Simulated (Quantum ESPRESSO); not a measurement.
# NiO (Fm-3m) in Quantum ESPRESSO: a series of runs

Aim: see how the results for NiO move with the level of theory and the settings. Levels: PBE, PBEsol. Tasks: energy-loss spectrum.

All numbers are computed with Quantum ESPRESSO 7.5; they aren't measurements. Logs are shortened: lines on timing, memory, paths and dates and some standing lists are left out, and cuts for length are marked.

**1. The structure**

The structure is cubic, space group Fm-3m (No. 225). Conventional cell: a = 4.172 Å, b = 4.172 Å, c = 4.172 Å, α = 90.00°, β = 90.00°, γ = 90.00°. Ni (site symmetry m-3m) is surrounded by 6 O at 2.09 Å. O (site symmetry m-3m) is surrounded by 6 Ni at 2.09 Å.

**2. Energy-loss spectrum, PBE (volume scaled by 0.96)**

Contents of pw.in:

```
&CONTROL
  calculation = 'scf'
  prefix = 'pwscf'
  outdir = './tmp'
  pseudo_dir = './pseudo'
  tprnfor = .true.
  tstress = .true.
  disk_io = 'low'
/
&SYSTEM
  ibrav = 0
  celldm(1) = 8
  nat = 2
  ntyp = 2
  ecutwfc = 88
  nbnd = 19
  occupations = 'smearing'
  smearing = 'fd'
  degauss = 0.00367493
/
&ELECTRONS
  conv_thr = 4d-10
  electron_maxstep = 120
  mixing_beta = 0.5
/
ATOMIC_SPECIES
Ni    58.6934 Ni_ONCV_PBE-1.2.upf
O     15.9990 O_ONCV_PBE-1.2.upf
CELL_PARAMETERS alat
  0.0000000000000   0.4860636198998   0.4860636198998
  0.4860636198998   0.0000000000000   0.4860636198998
  0.4860636198998   0.4860636198998   0.0000000000000
ATOMIC_POSITIONS crystal
Ni     0.0000000000    0.0000000000    0.0000000000
O      0.5000000000    0.5000000000    0.5000000000
K_POINTS automatic
6 6 6 1 1 1
```

Contents of scf2.in:

```
&CONTROL
  calculation = 'scf'
  prefix = 'pwscf'
  outdir = './tmp'
  pseudo_dir = './pseudo'
  tprnfor = .true.
  tstress = .true.
  disk_io = 'low'
/
&SYSTEM
  ibrav = 0
  celldm(1) = 8
  nat = 2
  ntyp = 2
  ecutwfc = 88
  nbnd = 19
  occupations = 'smearing'
  smearing = 'fd'
  degauss = 0.00367493
/
&ELECTRONS
  conv_thr = 1d-11
  electron_maxstep = 120
  mixing_beta = 0.5
  startingpot = 'file'
  startingwfc = 'file'
/
ATOMIC_SPECIES
Ni    58.6934 Ni_ONCV_PBE-1.2.upf
O     15.9990 O_ONCV_PBE-1.2.upf
CELL_PARAMETERS alat
  0.0000000000000   0.4860636198998   0.4860636198998
  0.4860636198998   0.0000000000000   0.4860636198998
  0.4860636198998   0.4860636198998   0.0000000000000
ATOMIC_POSITIONS crystal
Ni     0.0000000000    0.0000000000    0.0000000000
O      0.5000000000    0.5000000000    0.5000000000
K_POINTS automatic
6 6 6 1 1 1
```

Contents of eels.in:

```
&LR_INPUT
  prefix = 'pwscf'
  outdir = './tmp'
  restart_step = 5000
  restart = .false.
/
&LR_CONTROL
  calculator = 'lanczos'
  approximation = 'TDDFT'
  q1 = 0.1556003665
  q2 = 0.1556003665
  q3 = 0.1556003665
  itermax = 400
/
```

Contents of spectrum.in:

```
&LR_INPUT
  prefix = 'pwscf'
  outdir = './tmp'
  eels = .true.
  itermax0 = 400
  itermax = 20000
  extrapolation = 'osc'
  epsil = 0.05
  units = 1
  start = 0
  end = 40
  increment = 0.2
/
```

Contents of spectrum_short.in:

```
&LR_INPUT
  prefix = 'pwscf'
  outdir = './tmp'
  eels = .true.
  itermax0 = 266
  itermax = 20000
  extrapolation = 'osc'
  epsil = 0.05
  units = 1
  start = 0
  end = 40
  increment = 0.2
/
```

Potentials or basis: SG15 PBE 1.2.

Launch:

```
OMP_NUM_THREADS=1 pw.x -in pw.in > pw.out
OMP_NUM_THREADS=1 pw.x -in scf2.in > scf2.out
OMP_NUM_THREADS=1 turbo_eels.x -in eels.in > eels.out
OMP_NUM_THREADS=1 turbo_spectrum.x -in spectrum.in > spectrum.out
OMP_NUM_THREADS=1 turbo_spectrum.x -in spectrum_short.in > spectrum_short.out
```

pw.out:

```text
This program is part of the open-source Quantum ESPRESSO suite
     for quantum simulation of materials; please cite
[... 9 lines left out ...]
     --------------------
     sticks:   dense  smooth     PW     G-vecs:    dense   smooth      PW
     Sum         745     745    235                13323    13323    2277

     Using Slab Decomposition

     bravais-lattice index     =            0
     lattice parameter (alat)  =       8.0000  a.u.
     unit-cell volume          =     117.5924 (a.u.)^3
     number of atoms/cell      =            2
     number of atomic types    =            2
     number of electrons       =        24.00
     number of Kohn-Sham states=           19
     kinetic-energy cutoff     =      88.0000  Ry
     charge density cutoff     =     352.0000  Ry
     scf convergence threshold =      4.0E-10
     mixing beta               =       0.5000
     number of iterations used =            8  plain     mixing
     Exchange-correlation= PBE
                           (   1   4   3   4   0   0   0)

     celldm(1)=   8.000000  celldm(2)=   0.000000  celldm(3)=   0.000000
     celldm(4)=   0.000000  celldm(5)=   0.000000  celldm(6)=   0.000000

     crystal axes: (cart. coord. in units of alat)
               a(1) = (   0.000000   0.486064   0.486064 )
               a(2) = (   0.486064   0.000000   0.486064 )
               a(3) = (   0.486064   0.486064   0.000000 )

     reciprocal axes: (cart. coord. in units 2 pi/alat)
               b(1) = ( -1.028672  1.028672  1.028672 )
               b(2) = (  1.028672 -1.028672  1.028672 )
               b(3) = (  1.028672  1.028672 -1.028672 )

     PseudoPot. # 1 for Ni read from file:
     Ni_ONCV_PBE-1.2.upf
     Pseudo is Norm-conserving, Zval = 18.0
     Generated using ONCVPSP code by D. R. Hamann
     Using radial grid of  602 points,  6 beta functions with:
                l(1) =   0
                l(2) =   0
                l(3) =   1
                l(4) =   1
                l(5) =   2
                l(6) =   2

     PseudoPot. # 2 for O  read from file:
     O_ONCV_PBE-1.2.upf
     Pseudo is Norm-conserving, Zval =  6.0
     Generated using ONCVPSP code by D. R. Hamann
     Using radial grid of  602 points,  4 beta functions with:
                l(1) =   0
                l(2) =   0
                l(3) =   1
                l(4) =   1

     atomic species   valence    mass     pseudopotential
     Ni               18.00    58.69340     Ni( 1.00)
     O                 6.00    15.99900     O ( 1.00)

     48 Sym. Ops., with inversion, found

   Cartesian axes

     site n.     atom                  positions (alat units)
         1        Ni     tau(   1) = (   0.0000000   0.0000000   0.0000000  )
         2        O      tau(   2) = (   0.4860636   0.4860636   0.4860636  )

     number of k points=    28  Fermi-Dirac smearing, width (Ry)=  0.0037
                       cart. coord. in units 2pi/alat
        k(    1) = (   0.0857227   0.0857227   0.0857227), wk =   0.0185185
        k(    2) = (   0.2571680   0.2571680  -0.0857227), wk =   0.0555556
        k(    3) = (   0.4286133   0.4286133  -0.2571680), wk =   0.0555556
        k(    4) = (  -0.4286133  -0.4286133   0.6000586), wk =   0.0555556
        k(    5) = (  -0.2571680  -0.2571680   0.4286133), wk =   0.0555556
        k(    6) = (  -0.0857227  -0.0857227   0.2571680), wk =   0.0555556
[... 20 lines left out ...]
        k(   27) = (   0.4286133   0.4286133   0.4286133), wk =   0.0185185
        k(   28) = (  -0.4286133  -0.4286133   1.2858399), wk =   0.0555556

     Dense  grid:    13323 G-vectors     FFT dimensions: (  36,  36,  36)

     Initial potential from superposition of free atoms

     starting charge      23.9676, renormalised to      24.0000
     Starting wfcs are random

     Self-consistent Calculation

     iteration #  1     ecut=    88.00 Ry     beta= 0.50
     Davidson diagonalization with overlap
     ethr =  1.00E-02,  avg # of iterations =  8.9

     Threshold (ethr) on eigenvalues was too large:
     Diagonalizing with lowered threshold

     Davidson diagonalization with overlap
     ethr =  4.76E-04,  avg # of iterations =  2.1

     total energy              =    -340.15507107 Ry
     estimated scf accuracy    <       0.11601335 Ry

     iteration #  2     ecut=    88.00 Ry     beta= 0.50
     Davidson diagonalization with overlap
     ethr =  4.83E-04,  avg # of iterations =  2.0

     total energy              =    -340.16049200 Ry
     estimated scf accuracy    <       0.07903276 Ry

     iteration #  3     ecut=    88.00 Ry     beta= 0.50
     Davidson diagonalization with overlap
     ethr =  3.29E-04,  avg # of iterations =  1.2

     total energy              =    -340.17790366 Ry
     estimated scf accuracy    <       0.01653644 Ry
[... 40 lines left out ...]
     total energy              =    -340.17977799 Ry
     estimated scf accuracy    <          7.4E-10 Ry

     iteration # 10     ecut=    88.00 Ry     beta= 0.50
     Davidson diagonalization with overlap
     ethr =  3.09E-12,  avg # of iterations =  1.8

     total energy              =    -340.17977799 Ry
     estimated scf accuracy    <          6.1E-10 Ry

     iteration # 11     ecut=    88.00 Ry     beta= 0.50
     Davidson diagonalization with overlap
     ethr =  2.54E-12,  avg # of iterations =  2.0

     End of self-consistent calculation

          k = 0.0857 0.0857 0.0857 (  1648 PWs)   bands (ev):

   -86.7136 -47.1251 -47.1228 -47.1228  -4.3158  12.5266  12.7638  12.7638
    14.5268  14.5268  14.6278  15.0841  15.0841  18.8840  33.0492  35.6916
    35.6916  36.7987  39.1988

          k = 0.2572 0.2572-0.0857 (  1633 PWs)   bands (ev):

   -86.7125 -47.1361 -47.1264 -47.1237  -3.9100  10.6729  11.6891  12.0373
    14.6828  14.8440  15.0707  15.5960  16.5033  20.6406  30.2475  32.8685
    34.8669  37.1842  38.4958

          k = 0.4286 0.4286-0.2572 (  1638 PWs)   bands (ev):

   -86.7108 -47.1542 -47.1293 -47.1265  -3.2010   8.6790  10.8758  10.9695
    15.1029  15.1818  15.5312  16.8349  17.5424  22.4372  27.4629  31.0077
    32.0390  39.1807  39.8063

          k =-0.4286-0.4286 0.6001 (  1642 PWs)   bands (ev):

   -86.7102 -47.1605 -47.1293 -47.1284  -2.9216   8.0393  10.6169  10.7327
    15.2495  15.3483  15.7040  17.4866  17.5393  22.7425  26.8922  30.4701
    31.2905  39.3974  41.3535

          k =-0.2572-0.2572 0.4286 (  1641 PWs)   bands (ev):

   -86.7113 -47.1486 -47.1274 -47.1267  -3.4334   9.2578  11.0832  11.3233
    14.8207  15.1517  15.3982  16.5885  17.0867  22.0240  28.1549  31.7506
    32.5729  37.8154  39.7961

          k =-0.0857-0.0857 0.2572 (  1639 PWs)   bands (ev):

   -86.7130 -47.1303 -47.1246 -47.1241  -4.1059  11.2856  12.3377  12.4397
    14.4226  14.7609  14.9667  15.2653  15.8355  19.9584  31.5514  34.4573
    34.5356  36.2426  38.9548

          k = 0.4286 0.0857 0.0857 (  1641 PWs)   bands (ev):

   -86.7120 -47.1379 -47.1279 -47.1275  -3.7492  10.0852  11.9643  12.0933
    14.2129  14.9458  15.3699  15.5410  16.2055  21.5748  30.3227  31.6512
    33.6836  34.7026  42.1967

          k = 0.6001 0.2572-0.0857 (  1641 PWs)   bands (ev):

   -86.7106 -47.1491 -47.1339 -47.1298  -3.2315   9.1771  11.0946  11.3654
    14.4685  15.2763  15.6095  15.8733  16.8441  23.2967  28.1982  29.2030
    32.8750  35.8250  43.4698

          k =-0.2572-0.6001 0.7715 (  1641 PWs)   bands (ev):

   -86.7097 -47.1560 -47.1378 -47.1313  -2.8496   8.6868  10.3306  10.8369
    15.0107  15.3542  15.6498  16.5278  17.0598  24.6032  26.3935  28.6057
    31.9114  38.2985  41.3140

          k =-0.0857-0.4286 0.6001 (  1636 PWs)   bands (ev):

   -86.7102 -47.1518 -47.1376 -47.1288  -3.0436   8.9068  10.6791  10.8597
    14.9745  15.3035  15.6117  15.9986  17.4384  23.8988  27.4530  28.5462
    32.3462  38.1500  41.2390

          k = 0.0857-0.2572 0.4286 (  1635 PWs)   bands (ev):

   -86.7116 -47.1430 -47.1297 -47.1258  -3.5822   9.7442  11.3413  11.6301
    14.6166  15.0872  15.3835  15.7829  16.9240  21.9207  29.1575  30.9908
    33.5347  36.4574  40.9095

          k = 0.7715 0.0857 0.0857 (  1647 PWs)   bands (ev):

   -86.7098 -47.1532 -47.1358 -47.1348  -3.0450   9.1187  11.5276  11.7386
    13.7851  15.2082  15.6624  15.6887  16.0671  23.5974  27.5626  29.1472
    33.4565  33.9887  46.0898

          k =-0.0857-0.7715 0.9429 (  1644 PWs)   bands (ev):

   -86.7092 -47.1547 -47.1410 -47.1362  -2.8292   9.3226  10.7019  11.1989
    14.2901  15.5027  15.6349  15.6748  16.0862  24.3053  27.2478  28.1898
    32.5788  35.4879  43.9584

          k = 0.0857-0.6001 0.7715 (  1638 PWs)   bands (ev):

   -86.7094 -47.1516 -47.1448 -47.1327  -2.7985   9.2066  10.0040  10.8363
    14.9994  15.3236  15.6464  15.9937  16.9029  25.8288  26.0558  27.6410
    32.0911  37.8927  40.7128

          k = 0.2572-0.4286 0.6001 (  1638 PWs)   bands (ev):

   -86.7102 -47.1569 -47.1325 -47.1287  -2.9835   8.4440  10.6082  10.8464
    15.0664  15.3366  15.6447  16.7998  17.4701  23.3522  26.9375  29.7205
    31.7789  39.0360  41.3630

          k =-0.9429 0.0857 0.0857 (  1643 PWs)   bands (ev):

   -86.7092 -47.1571 -47.1381 -47.1367  -2.8818   9.1711  11.4461  11.7013
    13.6794  15.2886  15.6186  15.6334  15.7990  23.5243  27.3229  28.9053
    33.6392  33.9996  46.3764

          k =-0.7715 0.2572-0.0857 (  1645 PWs)   bands (ev):

   -86.7097 -47.1531 -47.1380 -47.1339  -2.9638   9.1122  10.8749  11.2482
    14.3499  15.4051  15.6589  15.8236  16.4521  24.1706  27.2906  28.4900
    32.6781  35.5459  43.9298

          k =-0.6001 0.0857 0.0857 (  1643 PWs)   bands (ev):

   -86.7108 -47.1462 -47.1319 -47.1316  -3.3568   9.3506  11.6919  11.8558
    13.9780  15.0890  15.6111  15.6968  16.2622  22.9861  28.8716  29.6973
    33.3682  34.1304  44.7762

          k = 0.2572 0.2572 0.2572 (  1642 PWs)   bands (ev):

   -86.7121 -47.1421 -47.1251 -47.1251  -3.7296  10.0366  11.5233  11.5233
    14.8900  14.8900  15.1080  16.5488  16.5488  21.0712  29.0994  33.4504
    33.4504  37.6638  39.4059

          k = 0.4286 0.4286 0.0857 (  1637 PWs)   bands (ev):

   -86.7110 -47.1483 -47.1333 -47.1260  -3.3127   9.1985  10.9641  11.1161
    14.9583  15.1705  15.4970  15.9342  17.5152  22.7181  28.2115  29.7677
    32.8999  38.1019  40.9048

          k =-0.4286-0.4286 0.9429 (  1636 PWs)   bands (ev):
[... 17 lines left out ...]
          k =-0.2572-0.6001 1.1144 (  1643 PWs)   bands (ev):

   -86.7095 -47.1524 -47.1417 -47.1329  -2.8584   9.0885  10.3853  10.7891
    14.9360  15.3196  15.6472  15.9374  16.9038  25.0900  26.7406  27.9688
    31.8361  37.9200  40.8358

          k =-0.0857-0.4286 0.9429 (  1638 PWs)   bands (ev):

   -86.7092 -47.1508 -47.1451 -47.1362  -2.7755   9.5807  10.1300  10.6747
    14.9225  15.3358  15.6334  15.7214  16.4683  25.4566  27.0453  27.6497
    31.2305  37.8633  40.7511

          k =-1.1144 0.2572 0.2572 (  1644 PWs)   bands (ev):

   -86.7092 -47.1530 -47.1441 -47.1339  -2.8030   9.3857  10.0446  11.1307
    14.5649  15.4771  15.6543  15.9856  16.4111  24.8838  26.8669  27.6579
    32.9228  35.8161  43.0966

          k = 0.4286 0.4286 0.4286 (  1646 PWs)   bands (ev):

   -86.7105 -47.1591 -47.1274 -47.1274  -3.0417   8.1647  10.7764  10.7764
    15.2708  15.2708  15.6301  17.5629  17.5629  22.2572  27.1220  31.3694
    31.3694  38.4090  42.0214

          k =-0.4286-0.4286 1.2858 (  1636 PWs)   bands (ev):

   -86.7099 -47.1580 -47.1347 -47.1293  -2.8795   8.3663  10.4656  10.7519
    15.2012  15.3157  15.6444  16.7830  17.4821  23.8008  26.6433  29.1791
    31.7500  39.6039  41.4529

     the Fermi energy is    16.4359 ev

!    total energy              =    -340.17977799 Ry
     estimated scf accuracy    <          2.4E-11 Ry
     smearing contrib. (-TS)   =      -0.00137186 Ry
     internal energy E=F+TS    =    -340.17840614 Ry

     The total energy is F=E-TS. E is the sum of the following terms:
     one-electron contribution =    -149.00857642 Ry
     hartree contribution      =      88.63675507 Ry
     xc contribution           =     -37.30583840 Ry
     ewald contribution        =    -242.50074638 Ry

     convergence has been achieved in  11 iterations

     Forces acting on atoms (cartesian axes, Ry/au):

     atom    1 type  1   force =    -0.00000000    0.00000000    0.00000000
     atom    2 type  2   force =     0.00000000   -0.00000000   -0.00000000

     Total force =     0.000000     Total SCF correction =     0.000000

     Computing stress (Cartesian axis) and pressure

          total   stress  (Ry/bohr**3)                   (kbar)     P=       72.27
   0.00049129  -0.00000000  -0.00000000           72.27       -0.00       -0.00
  -0.00000000   0.00049129  -0.00000000           -0.00       72.27       -0.00
  -0.00000000  -0.00000000   0.00049129           -0.00       -0.00       72.27

=------------------------------------------------------------------------------=
   JOB DONE.
=------------------------------------------------------------------------------=
```

It took 34 min on 1 thread of AMD EPYC 7R43 (Zen 3), shared host; peak memory 0.97 GiB.

Results:

```yaml
Free_energy: -4628.3817 eV
Pressure: 7.2 GPa
Band_gap_on_the_k_mesh: none (metal or under the smearing width)
Peak_of_the_energy-loss_function: 24.0 eV
```

Levels at points of the mesh, in eV from the Fermi level:
```tsv
k point	band 10	band 11	band 12	band 13	band 14	band 15
(0.08, 0.08, 0.08)	-1.91	-1.81	-1.35	-1.35	2.45	16.61
```

Energy-loss function at q = [0.23094, 0.23094, 0.23094] (Å⁻¹, cartesian):
```json
{"energy (eV)": "0.0", "loss": "0.000"}
{"energy (eV)": "1.8", "loss": "0.020"}
{"energy (eV)": "3.4", "loss": "0.082"}
{"energy (eV)": "5.2", "loss": "0.159"}
{"energy (eV)": "7.0", "loss": "0.223"}
{"energy (eV)": "8.6", "loss": "0.272"}
{"energy (eV)": "10.4", "loss": "0.319"}
{"energy (eV)": "12.2", "loss": "0.358"}
{"energy (eV)": "13.8", "loss": "0.391"}
{"energy (eV)": "15.6", "loss": "0.432"}
{"energy (eV)": "17.4", "loss": "0.489"}
{"energy (eV)": "19.0", "loss": "0.565"}
{"energy (eV)": "20.8", "loss": "0.688"}
{"energy (eV)": "22.4", "loss": "0.800"}
{"energy (eV)": "24.2", "loss": "0.843"}
{"energy (eV)": "26.0", "loss": "0.787"}
{"energy (eV)": "27.6", "loss": "0.725"}
{"energy (eV)": "29.4", "loss": "0.689"}
{"energy (eV)": "31.2", "loss": "0.692"}
{"energy (eV)": "32.8", "loss": "0.713"}
{"energy (eV)": "34.6", "loss": "0.723"}
{"energy (eV)": "36.4", "loss": "0.690"}
{"energy (eV)": "38.0", "loss": "0.632"}
{"energy (eV)": "39.8", "loss": "0.572"}
```

Caveat: the k mesh is coarse (spacing up to 0.44 Å⁻¹), so the values aren't converged; the wave vector is under the mesh spacing, so the intraband response is poorly sampled; the Lanczos chain is short for so many electrons, so humps in the spectrum may be artefacts; the run has no spin polarisation; semilocal functionals often make such compounds metallic where correlation or magnetic order opens a gap, which also shifts bond lengths. Spin polarisation is off, so any magnetic state and its effect on volume and gap are missing.

[end of part 1 of 2]
